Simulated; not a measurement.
Input and command of a plane-wave DFT calculation:

```yaml
crystal:
  lattice:
    - [-4.8166204182, 4.8166204182, 1.669410841]
    - [4.8166204182, -4.8166204182, 1.669410841]
    - [4.8166204182, 4.8166204182, -1.669410841]
  atoms:
    - { symbol: Nb, position: [0.0, 0.0, 0.0] }
    - { symbol: Nb, position: [0.6319071352, 0.3057059194, 0.9376130546] }
    - { symbol: Nb, position: [0.6942940806, 0.6319071352, 0.3262012158] }
    - { symbol: Nb, position: [0.3680928648, 0.6942940806, 0.0623869454] }
    - { symbol: Nb, position: [0.3057059194, 0.3680928648, 0.6737987842] }
    - { symbol: As, position: [0.7136300977, 0.0516298973, 0.765259995] }
    - { symbol: As, position: [0.9483701027, 0.7136300977, 0.6620002004] }
    - { symbol: As, position: [0.2863699023, 0.9483701027, 0.234740005] }
    - { symbol: As, position: [0.0516298973, 0.2863699023, 0.3379997996] }
basis:
  ecutwfc: 420
kpoints:
  mp_grid: { grid: [6, 6, 6] }
hamiltonian:
  xc: pbesol
scf:
  occupations: { method: gaussian, width: 0.1 }
output:
  forces: true
  stress: true
  eigenvalues: true
relax:
  adjacent_minimum: "off"
  f_tol: 0.05
  max_steps: 60
  cell: { stress_tol: 0.5 }
```

```bash
dft run input.yaml --threads 2 --pin off --max-ram 5120MiB --backend cpu --events-out ev --progress --plain --runs-dir out
```

Processor: Intel(R) Xeon(R) 6975P-C (Granite Rapids), 2 threads, on a host shared with other jobs.

**Question.** How long does it run, and how much memory does it take?

**Answer.** About 36 s on 2 threads of Intel(R) Xeon(R) 6975P-C (Granite Rapids), with other jobs on the host, peak memory 0.74 GiB. It solves 75 bands at 36 k points (the mesh reduced by symmetry) with about 3201 plane waves (on the last cell), in 31 SCF iterations over 5 ionic steps.
